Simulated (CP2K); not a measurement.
Runs of CP2K 2026.2 on AlNi. The structure is cubic, space group Pm-3m (No. 221). The conventional cell has a = 2.881 Å, b = 2.881 Å, c = 2.881 Å, α = 90.00°, β = 90.00°, γ = 90.00°. Ni (site symmetry m-3m) is surrounded by 8 Al at 2.50 Å. Around Al (site symmetry m-3m) lie 8 Ni at 2.50 Å. 

```csv
task,level,potentials or basis,cell,smearing,EPS_DEFAULT,NGRIDS,points a segment of the path (NPOINTS),bands added on the path,CUTOFF of the grids,pressure (GPa),moment (μB)
band structure,PBEsol,"GTH_POTENTIALS Ni GTH-PBE-q18; POTENTIAL_UZH Al GTH-PBE-q3; TZVP-MOLOPT-SR-GTH, TZVP-MOLOPT-PBE-GTH basis",as given,fermi-dirac 0.05 eV,1.0E-9,4,10,2,600 Ry,-1.9,0.00
single point,PBEsol,"GTH_POTENTIALS Ni GTH-PBE-q18; POTENTIAL_UZH Al GTH-PBE-q3; TZVP-MOLOPT-SR-GTH, TZVP-MOLOPT-PBE-GTH basis",as given,fermi-dirac 0.05 eV,1.0E-10,5,-,-,600 Ry,-1.9,0.00
band structure,LDA,"GTH_POTENTIALS Ni GTH-PADE-q18, Al GTH-PADE-q3; TZVP-MOLOPT-SR-GTH, TZVP-MOLOPT-PBE-GTH basis",as given,fermi-dirac 0.0259 eV,1.0E-9,4,8,6,600 Ry,-10.2,0.00
single point,PBEsol,"GTH_POTENTIALS Ni GTH-PBE-q18; POTENTIAL_UZH Al GTH-PBE-q3; TZVP-MOLOPT-SR-GTH, TZVP-MOLOPT-PBE-GTH basis","atoms moved at random, drawn with an rms of 0.05 Å",fermi-dirac 0.05 eV,1.0E-10,5,-,-,600 Ry,-1.1,0.00
band structure,r2SCAN,"POTENTIAL_UZH Ni GTH-SCAN-q18, Al GTH-SCAN-q3; TZVP-MOLOPT-SR-GTH, TZVP-MOLOPT-SCAN-GTH basis",as given,fermi-dirac 0.05 eV,1.0E-10,4,10,6,850 Ry,(a),0.00
```

Alike in all rows: spin collinear, ferromagnetic start; k mesh 9 × 9 × 9.

**Question.** Estimate the missing entries.

**Answer.** (a) -3.9.

Caveats: the basis of atomic orbitals isn't converged, which shifts pressures, moduli and gaps; the potentials were made for another functional, which shifts forces and pressure (some runs).

Wall time of the runs with 2 atoms in the input: PBEsol band structure, 80 s; LDA band structure, 82 s; PBEsol single point (2 runs), 98 s to 2.6 min each; r2SCAN band structure, 5.3 min. They ran on one thread of Arm Neoverse V2. Launch command of the longest: `OMP_NUM_THREADS=1 cp2k.psmp -i alni_bands.inp -o alni_bands.out`. This isn't a like-for-like benchmark. The hosts were shared with other jobs, which can slow a run.
